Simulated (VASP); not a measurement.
# Ag2F (P-3m1) in VASP: further runs, part 2 of 3

VASP 6.6.1. The steps go on from the part before.

## Step 3: Single point, PBE

The input, INCAR:

```
ALGO = Normal
EDIFF = 1E-6
ENCUT = 520
GGA = PE
ISIF = 2
ISMEAR = 0
LASPH = T
LCHARG = F
LREAL = F
LWAVE = F
NBANDS = 22
NELM = 100
PREC = Accurate
SIGMA = 0.1
```

The input, KPOINTS:

```
k-points
0
Gamma
  6 6 4
```

The input, POSCAR:

```
Ag2F
1.0
    2.9951012100      0.0000000000      0.0000000000
   -1.4975506100      2.5938336800      0.0000000000
    0.0000000000      0.0000000000      5.7256422000
Ag F
2 1
Direct
    0.3333333400      0.6666666900      0.6934042600
    0.6666666900      0.3333333400      0.3065957400
    0.0000000000      0.0000000000      0.0000000000
```

Potentials or basis: VASP PAW PBE potentials, release 64 (Ag, F).

The run is started by

```sh
$ cat potpaw_PBE.64/Ag/POTCAR potpaw_PBE.64/F/POTCAR > POTCAR
$ mpirun -np 1 vasp_std > vasp.out
```

OUTCAR:

```text
EDIFF = 1E-6
   ENCUT = 520
   GGA = PE
   ISIF = 2
   ISMEAR = 0
   LASPH = T
   LREAL = F
   NELM = 100
   PREC = Accurate

 ion  position               nearest neighbor table
   1  0.333  0.667  0.693-   3 2.46   3 2.46   3 2.46   2 2.81   2 2.81   2 2.81
   2  0.667  0.333  0.307-   3 2.46   3 2.46   3 2.46   1 2.81   1 2.81   1 2.81
   3  0.000  0.000  0.000-   2 2.46   2 2.46   1 2.46   1 2.46   1 2.46   2 2.46

  LATTYP: Found a hexagonal cell.
[... 794 lines left out ...]

  FORCE on cell =-STRESS in cart. coord.  units (eV):
  Direction    XX          YY          ZZ          XY          YZ          ZX
  --------------------------------------------------------------------------------------
  -------------------------------------------------------------------------------------
  Total        0.9087756      0.9087756      1.3464293     -0.0000000      0.0000000      0.0000000
  in kB       32.7332720     32.7332706     48.4971608     -0.0000001      0.0000000      0.0000000
  external PRESSURE =      37.9879011 kB  Pullay stress =       0.0000000 kB

 VOLUME and BASIS-vectors are now :
 -----------------------------------------------------------------------------
  energy-cutoff  :      520.00
  volume of cell :       44.48
      direct lattice vectors                 reciprocal lattice vectors
     2.995101210  0.000000000  0.000000000     0.333878534  0.192764866  0.000000000
    -1.497550610  2.593833680  0.000000000     0.000000000  0.385529731  0.000000000
     0.000000000  0.000000000  5.725642200     0.000000000  0.000000000  0.174652897

 POSITION                                       TOTAL-FORCE (eV/Angst)
 -----------------------------------------------------------------------------------
     -0.00000      1.72922      3.97018        -0.000000      0.000000     -0.105480
      1.49755      0.86461      1.75546         0.000000     -0.000000      0.105480
      0.00000      0.00000      0.00000         0.000000     -0.000000      0.000000
 -----------------------------------------------------------------------------------
    total drift:                               -0.000012     -0.000021     -0.000000

  FREE ENERGIE OF THE ION-ELECTRON SYSTEM (eV)
  ---------------------------------------------------
  free  energy   TOTEN  =        -9.3830665540 eV

  energy  without entropy=       -9.3793243800  energy(sigma->0) =       -9.38119547
```

Wall time 11 s (1 thread of Intel Xeon 6975P-C (Granite Rapids), shared host); peak memory 0.17 GiB.

Results:

| Item | Value |
| --- | --- |
| Free energy | -9.3831 eV |
| Pressure | 3.8 GPa |
| Largest force | 0.105 eV/Å |
| Band gap on the k mesh | none (metal or under the smearing width) |

Forces on the atoms (eV/Å):
```
Ag   0.000  0.000 -0.105
Ag   0.000  0.000  0.105
F    0.000  0.000  0.000
```

Stress tensor (GPa, compression positive):
```
3.27 0.00 0.00
0.00 3.27 0.00
0.00 0.00 4.85
```

Levels at points of the mesh, in eV from the Fermi level:
| k point | band 12 | band 13 | band 14 | band 15 | band 16 | band 17 | band 18 | band 19 |
| --- | --- | --- | --- | --- | --- | --- | --- | --- |
| (0.00, 0.00, 0.00) | -3.07 | -3.07 | -1.86 | -1.86 | 3.57 | 3.82 | 15.75 | 16.24 |
| (0.50, 0.00, 0.00) | -2.38 | -2.28 | -1.81 | 1.70 | 2.95 | 6.62 | 7.41 | 10.34 |
| (0.00, 0.00, 0.50) | -2.56 | -2.56 | -2.48 | -2.48 | 0.29 | 8.26 | 11.03 | 16.31 |
| (0.50, 0.00, 0.50) | -2.37 | -1.86 | -1.64 | 2.28 | 2.86 | 5.91 | 7.31 | 11.03 |

Caveat: the k mesh is coarse (spacing up to 0.40 Å⁻¹), so the values aren't converged; an odd number of electrons without spin polarisation forces a metal; a magnetic or distorted state may lie lower.

## Step 4: Single point, PBE

INCAR is that of step 3.

KPOINTS is that of step 3.

The input, POSCAR:

```
Ag2F
1.0
    2.9951010000      0.0000000000      0.0000000000
   -1.4975510000      2.5938340000      0.0000000000
    0.0000000000      0.0000000000      5.7256420000
Ag F
2 1
Direct
    0.3333330000      0.6666670000      0.6934040000
    0.6666670000      0.3333330000      0.3065960000
    0.0000000000      0.0000000000      0.0000000000
```

The run is started by

```sh
$ cat potpaw_PBE.64/Ag/POTCAR potpaw_PBE.64/F/POTCAR > POTCAR
$ mpirun -np 1 vasp_std > vasp.out
```

Run time: 8.6 s. Hardware: 1 thread of Intel Xeon 6975P-C (Granite Rapids), shared host; peak memory 0.17 GiB.

It converged, with:

| Quantity | Value |
| --- | --- |
| Free energy | -9.3831 eV |
| Pressure | 3.8 GPa |
| Largest force | 0.105 eV/Å |
| Band gap on the k mesh | none (metal or under the smearing width) |

Forces in eV/Å, atoms in the order of the input:
```
Ag   0.000  0.000 -0.105
Ag   0.000  0.000  0.105
F    0.000  0.000  0.000
```

Stress tensor (GPa, compression positive):
```
3.27 0.00 0.00
0.00 3.27 0.00
0.00 0.00 4.85
```

Levels at points of the mesh, in eV from the Fermi level:
```
           k point  band 13  band 14  band 15  band 16  band 17  band 18
(0.00, 0.00, 0.00)    -3.07    -1.86    -1.86     3.57     3.82    15.75
(0.50, 0.00, 0.00)    -2.28    -1.81     1.70     2.95     6.62     7.41
(0.00, 0.00, 0.50)    -2.56    -2.48    -2.48     0.29     8.26    11.03
(0.50, 0.00, 0.50)    -1.86    -1.64     2.28     2.86     5.91     7.31
```

Caveat: the k mesh is coarse (spacing up to 0.40 Å⁻¹), so the values aren't converged; an odd number of electrons without spin polarisation forces a metal; a magnetic or distorted state may lie lower.

## Step 5: Single point, PBE

This run uses another cell than the first one, of 15.45 Å³/atom, 1.042 times its volume.

The input, INCAR:

```
SYSTEM = Ag2F
PREC = Accurate
ENCUT = 520
EDIFF = 1E-6
ISMEAR = 0
SIGMA = 0.1
LREAL = .FALSE.
LASPH = .TRUE.
NELM = 100
ALGO = Fast
ISIF = 2
LWAVE = .FALSE.
LCHARG = .FALSE.
GGA = PE
NBANDS = 22
```

The input, KPOINTS:

```
Automatic mesh
0
G
  6 6 4
  0 0 0
```

The input, POSCAR:

```
Ag2F
1.0
    3.0341503510      0.0000002924      0.0000000000
   -1.5170754287      2.6276511366      0.0000000000
    0.0000000000      0.0000000000      5.8149911983
Ag F
2 1
Direct
    0.3333333333      0.6666666667      0.6920337842
    0.6666666667      0.3333333333      0.3079662158
    0.0000000000      0.0000000000      0.0000000000
```

Potentials or basis: VASP PAW PBE potentials, release 64 (Ag, F).

The run is started by

```sh
$ cat potpaw_PBE.64/Ag/POTCAR potpaw_PBE.64/F/POTCAR > POTCAR
$ mpirun -np 1 vasp_std > vasp.out
```

OUTCAR:

```text
SYSTEM = Ag2F
   PREC = Accurate
   ENCUT = 520
   EDIFF = 1E-6
   ISMEAR = 0
   LREAL = .FALSE.
   LASPH = .TRUE.
   NELM = 100
   ISIF = 2
   GGA = PE

 ion  position               nearest neighbor table
   1  0.333  0.667  0.692-   3 2.51   3 2.51   3 2.51   2 2.84   2 2.84   2 2.84
   2  0.667  0.333  0.308-   3 2.51   3 2.51   3 2.51   1 2.84   1 2.84   1 2.84
   3  0.000  0.000  0.000-   1 2.51   2 2.51   1 2.51   2 2.51   2 2.51   1 2.51

  LATTYP: Found a hexagonal cell.
 ALAT       =     3.0341503510
 C/A-ratio  =     1.9165138591

  Lattice vectors:

 A1 = (   3.0341503510,   0.0000002924,   0.0000000000)
 A2 = (  -1.5170754287,   2.6276511366,   0.0000000000)
 A3 = (   0.0000000000,   0.0000000000,   5.8149911983)

Analysis of symmetry for initial positions (statically):
=====================================================================
 Subroutine PRICEL returns:
 Original cell was already a primitive cell.

 Routine SETGRP: Setting up the symmetry group for a
 hexagonal supercell.

 Subroutine GETGRP returns: Found 12 space group operations
 (whereof 12 operations were pure point group operations)
 out of a pool of 24 trial point group operations.

The static configuration has the point symmetry D_3d.

Analysis of symmetry for dynamics (positions and initial velocities):
=====================================================================
 Subroutine PRICEL returns:
 Original cell was already a primitive cell.

 Routine SETGRP: Setting up the symmetry group for a
 hexagonal supercell.

 Subroutine GETGRP returns: Found 12 space group operations
 (whereof 12 operations were pure point group operations)
 out of a pool of 24 trial point group operations.

The dynamic configuration has the point symmetry D_3d.

 Subroutine INISYM returns: Found 12 space group operations
 (whereof 12 operations are pure point group operations),
 and found     1 'primitive' translations

----------------------------------------------------------------------------------------

                                     Primitive cell

  volume of cell :      46.3611

  direct lattice vectors                    reciprocal lattice vectors
     3.034150351  0.000000292  0.000000000     0.329581540  0.190284033  0.000000000
    -1.517075429  2.627651137  0.000000000    -0.000000037  0.380568003  0.000000000
     0.000000000  0.000000000  5.814991198     0.000000000  0.000000000  0.171969306

  length of vectors
     3.034150351  3.034150351  5.814991198     0.380568003  0.380568003  0.171969306

  position of ions in fractional coordinates (direct lattice)
     0.333333333  0.666666667  0.692033784
     0.666666667  0.333333333  0.307966216
     0.000000000  0.000000000  0.000000000

  ion indices of the primitive-cell ions
   primitive index   ion index
                 1           1
                 2           2
                 3           3

----------------------------------------------------------------------------------------

 KPOINTS: Automatic mesh

Automatic generation of k-mesh.
 Grid dimensions read from file:
 generate k-points for:    6    6    4

 Generating k-lattice:

  Cartesian coordinates                     Fractional coordinates (reciprocal lattice)
     0.054930257  0.031714006  0.000000000     0.166666667  0.000000000  0.000000000
    -0.000000006  0.063428000  0.000000000     0.000000000  0.166666667  0.000000000
     0.000000000  0.000000000  0.042992326     0.000000000  0.000000000  0.250000000

  Length of vectors
     0.063428000  0.063428000  0.042992326

  Shift w.r.t. Gamma in fractional coordinates (k-lattice)
     0.000000000  0.000000000  0.000000000

 Subroutine IBZKPT returns following result:
 ===========================================

 Found     24 irreducible k-points:

 Following reciprocal coordinates:
            Coordinates               Weight
  0.000000  0.000000  0.000000      1.000000
  0.166667  0.000000  0.000000      6.000000
  0.333333 -0.000000  0.000000      6.000000
  0.500000 -0.000000  0.000000      3.000000
  0.166667  0.166667  0.000000      6.000000
  0.333333  0.166667  0.000000     12.000000
[... 16 lines left out ...]
  0.333333  0.166667  0.500000     12.000000
  0.333333  0.333333  0.500000      2.000000
   k-points           NKPTS =     24   k-points in BZ     NKDIM =     24   number of bands    NBANDS=     22
   number of dos      NEDOS =    301   number of ions     NIONS =      3
   total plane-waves  NPLWV =  27648
   dimension x,y,z NGX =    24 NGY =   24 NGZ =   48
   dimension x,y,z NGXF=    48 NGYF=   48 NGZF=   96
   ions per type =               2   1
   NGX,Y,Z   is equivalent  to a cutoff of  13.15, 13.15, 13.72 a.u.
   NGXF,Y,Z  is equivalent  to a cutoff of  26.30, 26.30, 27.45 a.u.
 SYSTEM =  Ag2F
   PREC   = accura    normal or accurate (medium, high low for compatibility)
   ISTART =      0    job   : 0-new  1-cont  2-samecut
   ICHARG =      2    charge: 1-file 2-atom 10-const
   ISPIN  =      1    spin polarized calculation?
   LNONCOLLINEAR =      F non collinear calculations
   LSORBIT =      F    spin-orbit coupling
   LASPH  =      T    aspherical Exc in radial PAW
   ENCUT  =  520.0 eV  38.22 Ry    6.18 a.u.   5.64  5.64 10.81*2*pi/ulx,y,z
   NELM   =    100;   NELMIN=  2; NELMDL= -5     # of ELM steps
   EDIFF  = 0.1E-05   stopping-criterion for ELM
   LREAL  =      F    real-space projection
   EDIFFG = 0.1E-04   stopping-criterion for IOM
   NSW    =      0    number of steps for IOM
   IBRION =     -1    ionic relax: 0-MD 1-quasi-New 2-CG
   NFREE  =      0    steps in history (QN), initial steepest desc. (CG)
   ISIF   =      2    stress and relaxation
   ISYM   =      2    0-nonsym 1-usesym 2-fastsym
   POTIM  = 0.5000    time-step for ionic-motion
   TEBEG  =    0.0;   TEEND  =   0.0 temperature during run
   PSTRESS=    0.0 pullay stress
   NELECT =      29.0000    total number of electrons
   NUPDOWN=      -1.0000    fix difference up-down
   EMIN   =  10.00;   EMAX   =-10.00  energy-range for DOS
   EFERMI =   0.00;   METHOD = LEGACY
   ISMEAR =     0;   SIGMA  =   0.10  broadening in eV -4-tet -1-fermi 0-gaus
   EFERMI_NEDOS =   21; number of points for ismear=-14 and -15
   IALGO  =     68    algorithm
   IMIX   =      4    mixing-type and parameters
     AMIX     =   0.40;   BMIX     =  1.00
     AMIX_MAG =   1.60;   BMIX_MAG =  1.00
  volume/ion in A,a.u.               =      15.45       104.29
  Fermi-wavevector in a.u.,A,eV,Ry     =   1.400091  2.645788 26.670878  1.960254
  Thomas-Fermi vector in A             =   2.523086
   LORBIT       =      0    0 simple, 1 ext, 2 COOP (PROOUT), +10 PAW based schemes
   GGA     = PE    functional components
   LHFCALC =     F    Hartree Fock is set to
   AEXX    =    0.0000 exact exchange contribution
   IVDW    =     0    specifies the selected vdW correction
   LEPSILON=     F    determine dielectric tensor
   LRPA    =     F    only Hartree local field effects (RPA)
 non-spin polarized calculation
 RMM-DIIS sequential band-by-band and
 Gauss-broadening in eV      SIGMA  =   0.10
  energy-cutoff  :      520.00
  volume of cell :       46.36
 maximum number of plane-waves:      1270
 NGX is ok and might be reduce to    24
   NGX = 11   NGY = 11   NGZ = 21

 number of electron      28.9999999 magnetization

 Free energy of the ion-electron system (eV)
  ---------------------------------------------------
  ext. energy  EPLUGINS =         0.00000000
  ---------------------------------------------------
  free energy    TOTEN  =        -9.40659476 eV

  energy without entropy =       -9.40289048  energy(sigma->0) =       -9.40474262

 E-fermi :   5.4962     XC(G=0): -11.3377

 val. band max:        5.4220326454   @ k =   0.3333  -0.0000   0.2500
 cond. band min:       5.4996887002   @ k =   0.3333  -0.0000   0.5000
 fundamental gap:      0.0776560548
 Fermi energy:         5.4962159377

 k-point     1 :       0.0000    0.0000    0.0000
  band No.  band energies     occupation
      1     -17.0004      2.00000
      2      -0.4416      2.00000
      3       0.1738      2.00000
      4       1.4400      2.00000
      5       1.4400      2.00000
      6       1.4530      2.00000
[... 574 lines left out ...]
      6       1.5305      2.00000
[... 14 lines left out ...]
     21      19.0112      0.00000
     22      19.0112      0.00000

------------------------ aborting loop because EDIFF is reached ----------------------------------------

  FORCE on cell =-STRESS in cart. coord.  units (eV):
  Direction    XX          YY          ZZ          XY          YZ          ZX
  --------------------------------------------------------------------------------------
  -------------------------------------------------------------------------------------
  Total       -0.0297373     -0.0297373     -0.1044115     -0.0000000      0.0000000     -0.0000000
  in kB       -1.0276806     -1.0276806     -3.6083200     -0.0000000      0.0000000     -0.0000000
  external PRESSURE =      -1.8878938 kB  Pullay stress =       0.0000000 kB

 VOLUME and BASIS-vectors are now :
 -----------------------------------------------------------------------------
  energy-cutoff  :      520.00
  volume of cell :       46.36
      direct lattice vectors                 reciprocal lattice vectors
     3.034150351  0.000000292  0.000000000     0.329581540  0.190284033  0.000000000
    -1.517075429  2.627651137  0.000000000    -0.000000037  0.380568003  0.000000000
     0.000000000  0.000000000  5.814991198     0.000000000  0.000000000  0.171969306

 POSITION                                       TOTAL-FORCE (eV/Angst)
 -----------------------------------------------------------------------------------
     -0.00000      1.75177      4.02417         0.000000     -0.000000      0.004569
      1.51708      0.87588      1.79082         0.000000      0.000000     -0.004569
      0.00000      0.00000      0.00000        -0.000000     -0.000000      0.000000
 -----------------------------------------------------------------------------------
    total drift:                               -0.000000      0.000000      0.000000

  FREE ENERGIE OF THE ION-ELECTRON SYSTEM (eV)
  ---------------------------------------------------
  free  energy   TOTEN  =        -9.4065947648 eV

  energy  without entropy=       -9.4028904781  energy(sigma->0) =       -9.40474262
```

stdout:

```text
POSCAR found type information on POSCAR AgF
 POSCAR found :  2 types and       3 ions
 scaLAPACK will be used
 LDA part: xc-table for (Slater+PW92), standard interpolation
 POSCAR, INCAR and KPOINTS ok, starting setup
 FFT: planning ... GRIDC
 FFT: planning ... GRID_SOFT
 FFT: planning ... GRID
 WAVECAR not read
 entering main loop
```

Wall time 9 s (1 thread of Intel Xeon 6975P-C (Granite Rapids), shared host); peak memory 0.17 GiB.

What came out:

```yaml
Free_energy: -9.4066 eV
Pressure: -0.2 GPa
Largest_force: 0.005 eV/Å
Band_gap_on_the_k_mesh: none (metal or under the smearing width)
```

Forces on the atoms (eV/Å):
```
Ag   0.000  0.000  0.005
Ag   0.000  0.000 -0.005
F    0.000  0.000  0.000
```

Stress tensor (GPa, compression positive):
```
-0.10  0.00  0.00
 0.00 -0.10  0.00
 0.00  0.00 -0.36
```

Levels at points of the mesh, in eV from the Fermi level:
```tsv
k point	band 12	band 13	band 14	band 15	band 16	band 17	band 18	band 19
(0.00, 0.00, 0.00)	-2.97	-2.97	-1.80	-1.80	3.45	3.86	15.57	16.03
(0.50, 0.00, 0.00)	-2.33	-2.23	-1.77	1.75	2.86	6.46	7.25	10.19
(0.00, 0.00, 0.50)	-2.41	-2.41	-2.41	-2.41	0.33	8.08	10.89	16.19
(0.50, 0.00, 0.50)	-2.33	-1.82	-1.60	2.26	2.82	5.81	7.11	10.86
```

Caveat: the k mesh is coarse (spacing up to 0.40 Å⁻¹), so the values aren't converged; an odd number of electrons without spin polarisation forces a metal; a magnetic or distorted state may lie lower.

(Part 2 of 3 ends here.)
